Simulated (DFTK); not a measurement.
Runs of DFTK 0.8.2 on SiC (Moissanite 3C). It takes space group F-43m (No. 216, cubic). Conventional cell: a = 4.358 Å, b = 4.358 Å, c = 4.358 Å, α = 90.00°, β = 90.00°, γ = 90.00°. Si (site symmetry -43m) has 4 C at 1.89 Å as nearest neighbours. C (site symmetry -43m) has 4 Si at 1.89 Å as nearest neighbours. 

```tsv
level	potentials or basis	cutoff (eV)	gap on the mesh (eV)	pressure (GPa)
PBEsol	dojo.nc.sr.pbesol.v0_4_1.standard.upf (PBEsol)	1116	1.24	-0.1
RPBE	SG15 1.2 (PBE)	1225	1.45	(b)
TASK	SG15 1.2 (PBE)	1225	2.08	2.7
r2SCAN	SG15 1.2 (PBE)	1225	1.72	1.2
BLYP	SG15 1.2 (PBE)	1225	1.76	(a)
WC	SG15 1.2 (PBE)	1225	1.27	2.4
LDA	SG15 1.2 (PBE)	1225	(c)	2.7
AM05	SG15 1.2 (PBE)	1225	1.21	2.7
```

Alike in all rows: task single point; no spin polarisation; cell as given; k mesh 10 × 10 × 10; smearing fermi-dirac 0.05 eV.

Problem. Estimate the missing entries.

Solution. (a) 6.5; (b) 4.0; (c) 1.22.

Caveats: the potentials were made for another functional, which shifts forces and pressure (some runs).

A k mesh can miss the band edges.

Runs at the PBE level aren't shown here.

Cost: 8 timed runs behind this (inputs of 2 atoms) took 69 s to 3.2 min of wall time each (median 81 s), on one thread of AMD EPYC 9R45 (Zen 5) or Intel Xeon 6975P-C (Granite Rapids). Among them: LDA single point, 69 s; TASK single point, 3.2 min. Each time covers all that its run computed. The hosts were shared with other jobs, which can slow a run.
